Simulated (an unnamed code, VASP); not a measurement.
CsI in VASP and in the unnamed code

The input INCAR:

```
SYSTEM = CsI
PREC     = Accurate       ! precision mode
ENCUT    = 520            ! plane-wave cutoff, eV
EDIFF    = 1E-6           ! SCF threshold, eV
ISMEAR   = 0              ! smearing method
SIGMA    = 0.05           ! smearing width, eV
LREAL    = .FALSE.        ! projectors in reciprocal space
LASPH    = .TRUE.         ! aspherical terms in the spheres
NELM     = 100            ! most SCF steps
ALGO     = Normal         ! electronic algorithm
ISIF     = 2              ! what is computed and relaxed
LWAVE    = .FALSE.        ! write WAVECAR
LCHARG   = .TRUE.         ! write CHGCAR
GGA      = PS             ! functional
LELF     = .TRUE.         ! ELF
LVHAR    = .TRUE.       
NBANDS   = 15             ! bands
```

The input KPOINTS:

```
regular mesh
0
G
  6 6 6
  0 0 0
```

Contents of POSCAR:

```
CsI
1.0
    4.1842860356      0.0000000000      0.0000000000
    0.0000000000      4.1842860356      0.0000000000
    0.0000000000      0.0000000000      5.4395718463
Cs I
1 1
Direct
    0.0000000000      0.0000000000      0.0000000000
    0.5000000000      0.5000000000      0.5000000000
```

Input for the unnamed code:

```yaml
crystal:
  lattice:
    - [4.1842860356, 0.0, 0.0]
    - [0.0, 4.1842860356, 0.0]
    - [0.0, 0.0, 5.4395718463]
  atoms:
    - { symbol: Cs, position: [0.0, 0.0, 0.0] }
    - { symbol: I, position: [0.5, 0.5, 0.5] }
basis:
  ecutwfc: 420
kpoints:
  mp_grid: { grid: [6, 6, 6] }
hamiltonian:
  xc: pbesol
scf:
  occupations: { method: gaussian, width: 0.05 }
output:
  forces: true
  stress: true
  eigenvalues: true
```

Alike in both runs: task single point; functional PBEsol; k mesh 6 × 6 × 6; occupations gaussian, width 0.05 eV; no spin polarisation.

|  | VASP | unnamed code |
| --- | --- | --- |
| version | VASP 6.6.1 | unnamed code |
| potentials or method | VASP PAW PBE potentials, release 64 (Cs_sv, I) | scalar-relativistic, plane waves, PAW |
| plane-wave cutoff (eV) | 520 | 420 |
| valence electrons in the cell | 16 | 26 |

```csv
,VASP,unnamed code,unnamed code less VASP
gap on the k mesh at the Fermi level (eV),2.25,2.27,+0.016
least direct gap on the mesh (eV),2.43,2.45,+0.014
pressure (GPa),-0.5,-0.6,-0.04
largest component of the traceless stress (GPa),3.47,3.47,0.000
```

The two sets of potentials don't hold the same shells in valence.

Caveats: the PAW data sets were made with another functional, which shifts forces and pressure a little (VASP); spin-orbit coupling is left out, which moves the levels of the heavy elements. A k mesh can miss the band edges. A hybrid or GW would open this gap; PBEsol tends to underestimate it.
